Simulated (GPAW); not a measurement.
Crystal: CrB2.

```
Cr B
1.0
     2.97000    0.00000    0.00000
    -1.48500    2.57210    0.00000
     0.00000    0.00000    3.07000
Cr B
1 2
Direct
  0.00000 0.00000 0.00000
  0.66667 0.33333 0.50000
  0.33333 0.66667 0.50000
```

Base run:

```yaml
Program: GPAW 26.7.0
Functional: PBEsol
Potentials_or_basis: PAW data sets generated in the run's folder for this functional
Cutoff: 800 eV
Basis: pw
k_mesh: 8 × 8 × 6
Occupations: fermi-dirac, width 0.05 eV
Spin: collinear spin, ferromagnetic start
Starting_moments: "[3.0, 0.0, 0.0] μB"
```

Its results: pressure -10.1 GPa; net moment 1.14 μB per cell; site moments Cr +1.11; B -0.01 μB.

Problem. The run is repeated on the same cell with these changes: hubbard terms from none to Cr d U = 8 eV. What comes out?

Solution. Pressure 37.7 GPa; net moment 3.23 μB per cell; site moments Cr +3.45; B -0.07 μB.

Caveats: a cell with one magnetic atom can't hold antiferromagnetic order, which such compounds often take; the pressure on the cell as given is tens of GPa (some runs); the U is typed as a test and isn't derived for this compound (some runs).

Wall time of the runs with 3 atoms in the input: PBEsol band structure, 70 s; PBEsol+U band structure, 74 s. They ran on one thread of Arm Neoverse V1. This isn't a like-for-like benchmark. The hosts were shared with other jobs.
